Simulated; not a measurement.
## Al$_{3}$Cu: what the smearing entropy tells about the Fermi level

Theory: DFT PBE, scalar-relativistic, plane waves, PAW.

```cif
data_structure
_symmetry_space_group_name_H-M 'P 1'
_symmetry_Int_Tables_number 1
_cell_length_a 2.7784
_cell_length_b 2.7784
_cell_length_c 7.5134
_cell_angle_alpha 90.000
_cell_angle_beta 90.000
_cell_angle_gamma 90.000
_cell_volume 58.00
loop_
_atom_site_label
_atom_site_type_symbol
_atom_site_fract_x
_atom_site_fract_y
_atom_site_fract_z
_atom_site_occupancy
Al1 Al 0.00000 0.00000 0.50000 1
Al2 Al 0.50000 0.50000 0.22612 1
Al3 Al 0.50000 0.50000 0.77388 1
Cu1 Cu 0.00000 0.00000 0.00000 1
```

```json
{
 "plane-wave cutoff": "420 eV",
 "Γ-centred k-mesh": "16×16×6",
 "spin treatment": "unpolarised"
}
```

The same metal under several smearings of width σ, on one mesh. F is the free energy, TS the smearing's entropy term for the cell of 4 atoms, and E = F + TS. Gaussian occupations are ½ erfc[(ε − μ)/σ], and N counts both spins.

```csv
rule,σ (eV),F − F(narrowest) (meV/atom),TS (meV/cell)
Fermi–Dirac,0.01,-0.053,0.563
Fermi–Dirac,0.05,-1.899,14.757
Fermi–Dirac,0.2,-24.526,180.476
Fermi–Dirac,0.5,-142.972,1157.262
Gaussian,0.01,0.000,0.046
Gaussian,0.02,-0.025,0.311
Gaussian,0.1,-1.171,9.548
Gaussian,0.2,-4.486,33.233
Gaussian,0.3,-9.391,67.704
```

Q: For a density of states N (both spins) that is flat over the smeared range, TS = Nσ²/2 (Gaussian) and (π²/3)Nσ² (Fermi–Dirac). What N does each run give?

A:
```tsv
rule	σ (eV)	N (states/eV a cell)
Fermi–Dirac	0.01	1.71
Fermi–Dirac	0.05	1.79
Fermi–Dirac	0.2	1.37
Fermi–Dirac	0.5	1.41
Gaussian	0.01	0.92
Gaussian	0.02	1.55
Gaussian	0.1	1.91
Gaussian	0.2	1.66
Gaussian	0.3	1.50
```

Equal entropy needs σ_Gauss = π√(2/3) σ_FD = 2.57 σ_FD, so a Fermi–Dirac width acts like a Gaussian one 2.57 times as large. At moderate widths N lies between 1.50 and 1.91. The drift shows structure in the density of states within the smeared window (a rise with width points to a dip at the Fermi level, a fall to a peak or a steep flank), or a mesh too coarse for the narrower widths. At the narrowest widths only the few mesh levels within σ of μ count, so N can scatter there.

Q: To second order F = E0 − TS/2 and E = E0 + TS/2. How well does E0 = (E + F)/2 undo the smearing?

A:
```
       rule  σ (eV) F − E0(narrowest) (meV/atom) (E + F)/2 − E0(narrowest) (meV/atom)
Fermi–Dirac    0.01                         -0.06                                  0.01
Fermi–Dirac    0.05                         -1.90                                 -0.06
Fermi–Dirac     0.2                        -24.53                                 -1.97
Fermi–Dirac     0.5                       -142.98                                  1.68
   Gaussian    0.01                         -0.01                                  0.00
   Gaussian    0.02                         -0.03                                  0.01
   Gaussian     0.1                         -1.18                                  0.02
   Gaussian     0.2                         -4.49                                 -0.34
   Gaussian     0.3                         -9.40                                 -0.93
```

At Gaussian 0.3 eV the free energy is off by -9.40 meV/atom and the mean by -0.93. What remains is of order σ⁴ plus the mesh error of the narrowest run, which is no exact reference. Forces and stress are derivatives of F, not of E0, so they keep the σ² error.

The moderate-width estimates of N, 1.50 to 1.91 states/eV a cell, are of the size expected for a nearly-free-electron metal. Al 3s and 3p states, mixed with Cu 4s, form broad bands at the Fermi level, while the filled Cu 3d shell lies well below it and adds little weight there. The fall in N from Gaussian 0.1 to 0.3 eV suggests that the Fermi level sits near a modest maximum or on a flank of the density of states.

Fermi–Dirac 0.5 eV breaks this decline, with N slightly above its value at 0.2 eV. The long thermal tails probably reach other band features by then, possibly the top of the Cu 3d band. The residual of the mean energy also changes sign between these two widths, so its smaller size at 0.5 eV reflects cancellation among higher-order terms, not better convergence. N is a bare band value, and a measured electronic heat capacity would also contain the electron–phonon enhancement.

Cost: 9 timed runs behind this (PBE single point; inputs of 4 atoms) took 7.4 to 13 s of wall time each (median 10 s), on one thread of Arm Neoverse V2. Launch command: `dft run input.yaml --threads 1 --pin off --max-ram 2560MiB --backend cpu --events-out ev --progress --plain --runs-dir out`. The hosts were shared, and the program was a development build.
